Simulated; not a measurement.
**Ir: which structure wins at one pressure**

Aim: bring Ir in several structures (fcc, bcc, hcp, diamond, beta tin, simple hexagonal) to one pressure and rank them by enthalpy. The pressure is set by scaling the first phase. Methods of the runs shown: PAW.

Program: an electronic-structure code. Level of theory: DFT, PBE, PAW with the program's default frozen-core files, scalar-relativistic. These are calculated values, not measurements.

1 further run of the same task is left out (it didn't finish). Runs told in other sessions of the task aren't counted.

**1. The structure to begin with**

The structure is cubic, space group Fm-3m (No. 225). Conventional cell: a = 3.871 Å, b = 3.871 Å, c = 3.871 Å, α = 90.00°, β = 90.00°, γ = 90.00°. Ir (site symmetry m-3m) has 12 Ir at 2.74 Å in its first shell of neighbours.

As a file:

```xyz
1
Lattice="0.0000 1.9357 1.9357 1.9357 0.0000 1.9357 1.9357 1.9357 0.0000" Properties=species:S:1:pos:R:3 pbc="T T T"
Ir    0.0000    0.0000    0.0000
```

**2. Cell relaxed at zero pressure, PAW**

input.yaml reads:

```yaml
crystal:
  lattice:
    - [0.0, 1.93574972, 1.93574972]
    - [1.93574972, 0.0, 1.93574972]
    - [1.93574972, 1.93574972, 0.0]
  atoms:
    - { symbol: Ir, position: [0.0, 0.0, 0.0] }
kpoints:
  mp_grid: { grid: [18, 18, 18] }
scf:
  occupations: { method: fermi_dirac, width: 0.05 }
hamiltonian:
  xc: pbe
  pseudopotentials: { kind: paw }
output:
  forces: true
  stress: true
relax:
  f_tol: 0.005
  max_steps: 40
  cell: {}
```

On the command line:

```
$ dft run input.yaml --threads 1 --pin off --max-ram 3584MiB --backend cpu --events-out ev --progress --plain --runs-dir out
```

The runs that follow: Volume scaled by 0.596, to set the pressure, PAW; Fcc relaxed under pressure, PAW; Bcc relaxed under pressure, PAW; Hcp relaxed under pressure, PAW; Diamond relaxed under pressure, PAW; Beta tin relaxed under pressure, PAW; Simple hexagonal relaxed under pressure, PAW.

Before running it: what results should come out? Wanted: pressure; lowest.

The runs gave:

```
    quantity                          value
    pressure                        630 GPa
lowest (PAW)  fcc, 190.3 meV/atom under hcp
```

By PAW the order is fcc < hcp < bcc < simple hexagonal < beta tin < diamond. Only these structures were tried, with electrons smeared by 0.05 eV and without vibrations, so the true ground state may be another. The k meshes differ between phases and weren't tested, which can move differences by some meV. Spin-orbit coupling is left out, though the cell holds Ir; in elements this heavy it can shift bands and gaps by tenths of an eV.

At pressures up to 632 GPa the PAW spheres may overlap and frozen cores may not hold, so those PAW values are rough without an all-electron check.

**Sources of the measured values.**

Iridium (fcc metal, Fm-3m): electronic spectra and dielectric response

Iridium is a face-centred cubic metal held together largely by a broad, partly filled 5d band that crosses the Fermi level, so its low-energy optical response joins free-carrier and interband parts. Reflectivity of a sputtered polycrystalline film on oxidised silicon at room temperature, analysed by Kramers–Kronig transformation and Drude–Lorentz fitting, gives a bound-charge dielectric constant at zero frequency of 48 ± 10 [3]. This excludes the Drude term and corresponds to the interband part of a calculated response. Because the crystal is cubic, the film gives the same optical information as a single crystal [3]. The interband absorption peaks include those at 1.0, 1.9, 3.1 and 4.2 eV; they are assigned to transitions from occupied to empty 5d bands with the help of a calculated density of states [3].

Valence-band photoemission on iridium powder places the d-band centre at −3.99 eV relative to the Fermi level [4]. The spectrum samples occupied states only, so a centre taken over the whole d band would lie higher.

The empty 5d states appear at the L₃ edge. The fitted white-line maximum of a powder at room temperature is at 11218.1 ± 0.1 eV [1], while the first derivative for a metal foil gives a threshold of 11215.8 eV [2]. The two mark different points of the edge and need not coincide.

For the metallic component of the 4f₇/₂ and 4f₅/₂ core levels, photoemission gives about 61.0 and 64.0 eV in an anodised Ir(Ni) film on glassy carbon [5], and 60.8 and 63.8 eV in a partly oxidised film grown by atomic layer deposition on NiO/Ni/ZrO₂/n-Si [6]. The spin-orbit splitting is 3.0 eV in both.

Sources

[1] "Spin-Orbit Coupling in Iridium-Based 5d Compounds Probed by X-ray Absorption Spectroscopy" (2012, arXiv:1205.6540)
[2] "Iridium Single Atoms to Nanoparticles: Nurturing the Local Synergy with Cobalt‐Oxide Supported Palladium Nanoparticles for Oxygen Reduction Reaction" (2024, doi:10.1002/advs.202404076)
[3] "Dielectric constants of Ir, Ru, Pt, and IrO2: Contributions from bound charges" (2006, arXiv:cond-mat/0607027)
[4] "Sub-10-nm-sized Au@AuxIr1−x metal-core/alloy-shell nanoparticles as highly durable catalysts for acidic water splitting" (2024, doi:10.1093/nsr/nwae056)
[5] "Oxygen Evolution Reaction at IrO2/Ir(Ni) Film Electrodes Prepared by Galvanic Replacement and Anodization: Effect of Precursor Ni Film Thickness" (2019, doi:10.3390/molecules24112095)
[6] "Atomically dispersed iridium catalysts on silicon photoanode for efficient photoelectrochemical water splitting" (2023, doi:10.1038/s41467-023-36335-0)

Timing: 8 timed runs behind this took 1.7 to 69 s of wall time each (median 11 s), on one thread of Arm Neoverse V2. The hosts were shared with other jobs. The program was a development build.
